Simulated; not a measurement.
## AlP (P6_3mc), a film clamped to a substrate

Method: DFT PBEsol, scalar-relativistic, plane waves, PAW. The runs took a 420 eV cutoff, a Γ-centred 9×9×4 mesh and Gaussian smearing (0.05 eV). No spin polarisation. Energies are free energies at this smearing, counted from the undisturbed cell; pressure is positive in compression.

Zero of the scan (as given, not relaxed at this level; it stands at -0.1 GPa; this wurtzite form isn't the usual structure):

```xyz
4
Lattice="3.8635 0.0000 0.0000 -1.9317 3.3459 0.0000 0.0000 0.0000 6.3414" Properties=species:S:1:pos:R:3 pbc="T T T"
Al    0.0000    2.2306    0.0004
Al    1.9317    1.1153    3.1712
P     0.0000    2.2306    2.3776
P     1.9317    1.1153    5.5483
```

The cell (4 atoms, V0 = 81.97 Å³) is strained by p along both x and y and by q along z, fractional coordinates fixed. τp = (1/V0) ∂E/∂p = (σxx + σyy)(1 + p)(1 + q) and τq = (1/V0) ∂E/∂q = σzz(1 + p)², with tension positive.

| p | q | ΔE (meV/atom) | τp (GPa) | τq (GPa) |
| --- | --- | --- | --- | --- |
| 0.000 | 0.000 | 0.00 | 0.28 | 0.13 |
| -0.040 | 0.000 | 51.84 | -21.75 | -2.37 |
| 0.040 | 0.000 | 43.84 | 15.92 | 1.98 |
| 0.000 | -0.040 | 23.24 | -1.94 | -9.79 |
| 0.000 | 0.040 | 19.45 | 2.34 | 7.05 |

Get the second derivatives of the energy density.

Central differences give A = ∂τp/∂p = 471 GPa (C11 + C22 + 2 C12), C = ∂τq/∂q = 211 GPa (C33) and the cross term B = ∂τq/∂p = 54 GPa (C13 + C23); ∂τp/∂q = 54 GPa must equal B, and any difference shows higher-order terms. Steps this large leave an error of some per cent of A or C in all of these, which can swamp a small B. The ions are clamped.

A film of this crystal grows with z along the normal on a substrate that imposes p. How does its thickness respond, and what does the misfit cost?

Count p and q from the stress-free cell. A free surface needs τq = 0, so q = −(B/C) p = -0.26 p. The energy density left is (A − B²/C) p²/2 = M p², with the biaxial modulus M = 228 GPa; a misfit of 1 % costs 2.92 meV/atom, against 3.01 meV/atom if the thickness were held.

At p = 0.080 the energies along q are 223.6 (q = -0.080), 160.0 (q = -0.040), 154.5 (q = 0.000), 189.7 (q = 0.040), 252.8 (q = 0.080) meV/atom.

Does the linear rule hold at this misfit?

A parabola through the lowest point and its neighbours has its minimum at q = -0.015, 151.8 meV/atom. With the stress left in the starting cell, τp0 and τq0, linear elasticity gives q = −(τq0 + Bp)/C = -0.021 and E = V0(τp0 p + τq0 q + Ap²/2 + Bpq + Cq²/2)/N = 189.5 meV/atom. The energies differ by more than a tenth, so the quadratic law fails here: the gap holds the anharmonic part, with some error from the wide steps. Cubic terms also shift the vertex of so wide a parabola.

Forces appear on the atoms along this scan, and letting them relax would lower the energy and soften the response.

Clamping the film costs energy almost entirely through in-plane strain: freeing the thickness lowers the cost of a 1 % misfit only from 3.01 to 2.92 meV/atom, because the cross term is small beside C. That weak coupling is partly a product of the fixed fractional coordinates. In wurtzite, in-plane stretching and axial compression drive the internal parameter the same way, so its relaxation lowers C33 but raises C13. A real film would therefore probably thin more under tension than q = -0.26 p implies.

Compression costs more than equal extension along both strain directions, although the small residual tension favours the opposite order. This is the usual bond anharmonicity: short-range repulsion steepens as Al and P approach, while the restoring force weakens as the bonds stretch. It also explains why the quadratic law overestimates the energy at p = 0.080. For an equally large compressive misfit the same law would probably err the other way.

Time and hardware: 21 of the runs behind this (PBEsol single point; inputs of 4 atoms) needed 4 to 7 s of wall time each (median 5.4 s), on one thread (processor not recorded). Launch command: `dft run input.yaml --threads 1 --pin off --max-ram 1228MiB --backend cpu --events-out ev --progress --plain --runs-dir out`. The program was a development build.
